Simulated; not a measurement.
## Sb under changes of volume

One of the cells (31.849 Å³/atom); the others are scaled copies at fixed shape and fractional positions:

```xyz
4
Lattice="4.5277 0.0000 0.0000 0.0000 4.4211 0.0000 -1.3205 0.0000 6.3643" Properties=species:S:1:pos:R:3 pbc="T T T"
Sb    0.6363    1.1053    4.3511
Sb    3.2336    3.3158    4.8545
Sb   -0.0264    1.1053    1.5099
Sb    2.5709    3.3158    2.0132
```

This isn't the form of Sb at room conditions, which is rhombohedral.

```yaml
Program: an electronic-structure code
Functional: r2SCAN
Potentials_or_basis: all-electron LAPW, scalar-relativistic
Cutoff: 210 eV (chosen from the basis error)
Basis_error_allowed: 0.002 eV/atom
k_mesh: 6 × 6 × 4
Occupations: fermi-dirac, width 0.05 eV
Spin: no spin polarisation
```

```csv
volume (Å³/atom),energy over the lowest point (meV/atom),pressure (GPa),largest force (eV/Å)
29.938,?,?,?
30.575,3.68,1.5,0.198
31.212,0.00,0.4,0.229
31.849,0.72,-0.7,0.348
32.486,5.36,-1.6,0.461
33.123,13.53,-2.4,0.569
33.760,24.83,-3.2,0.669
```

Q: What does the run at 29.938 Å³/atom give?

A: Energy over the lowest point 12.30 meV/atom; pressure 2.8 GPa; largest force 0.267 eV/Å.

Worked out: A Birch-Murnaghan fit of order 3 (a polynomial in V^(-2/3)) to the other rows has its minimum at 31.42 Å³/atom with B0 = V·E''(V) = 53 GPa and B' = 4.5 at fixed shape and positions, which overstates the stiffness. It gives 12.28 meV/atom at 29.938 Å³/atom, against the run's 12.30, and -dE/dV = 2.8 GPa, against 2.8.

Energies are extrapolated to zero smearing.

Timing: 7 timed runs behind this (r2SCAN single point; inputs of 4 atoms) took 39 to 42 s of wall time each (median 40 s), on 2 threads of Arm Neoverse V1. Launch command: `dft run input.yaml --threads 2 --pin off --max-ram 8192MiB --backend cpu --events-out ev --progress --plain --runs-dir out`. The hosts were shared with other jobs. The program was a development build.
